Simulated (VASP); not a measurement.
A run of VASP 6.6.1 is set up as follows.

The input INCAR:

```
PREC     = Accurate       # precision mode
ENCUT    = 600            # plane-wave cutoff, eV
EDIFF    = 1E-6           # SCF threshold, eV
ISMEAR   = 1              # smearing method
SIGMA    = 0.01           # smearing width, eV
LREAL    = F              # projectors in reciprocal space
LASPH    = T              # aspherical terms in the spheres
NELM     = 100            # most SCF steps
ALGO     = Fast           # electronic algorithm
ISIF     = 3              # what is computed and relaxed
LWAVE    = F              # write WAVECAR
LCHARG   = F              # write CHGCAR
GGA      = PS             # functional
IBRION   = 2              # ionic algorithm
NSW      = 80             # ionic steps
EDIFFG   = -0.02          # ionic threshold
```

The input KPOINTS:

```
regular mesh
0
Gamma
  5 5 3
```

File POSCAR:

```
LiBr
1.0
    4.1398709800      0.0000000000      0.0000000000
   -2.0699354900      3.5852334400      0.0000000000
    0.0000000000      0.0000000000      6.6932914900
Li Br
2 2
Direct
    0.6666666667      0.3333333333      0.8768752400
    0.3333333333      0.6666666667      0.3768752400
    0.6666666667      0.3333333333      0.4981227600
    0.3333333333      0.6666666667      0.9981227600
```

Potentials or basis: VASP PAW PBE potentials, release 64 (Li_sv, Br).

The run is started by

```sh
$ cat potpaw_PBE.64/Li_sv/POTCAR potpaw_PBE.64/Br/POTCAR > POTCAR
$ mpirun -np 1 vasp_std > vasp.out
```

Question: Predict the space group after relaxing (to 0.05 Å).

Answer: P6_3mc (No. 186).

Question: Estimate the band gap on the k mesh.

Answer: 4.85 eV, direct.

Stress tensor (GPa, compression positive):
```
 0.00  0.00  0.00
 0.00  0.00  0.00
 0.00  0.00 -0.09
```

Caveat: the cutoff is under 1.25 times the usual one of these potentials, so pressure, stress and relaxed cells hold a basis-set (Pulay) error; the PAW data sets were made with another functional, which shifts forces and pressure a little. As with any semilocal functional, this PBEsol gap is likely too small.

The PBEsol cell relaxation behind this (4 atoms in its input) needed 44 s of wall time on one MPI rank of AMD EPYC 9R45 (Zen 5). The host was shared, so the time is rough.
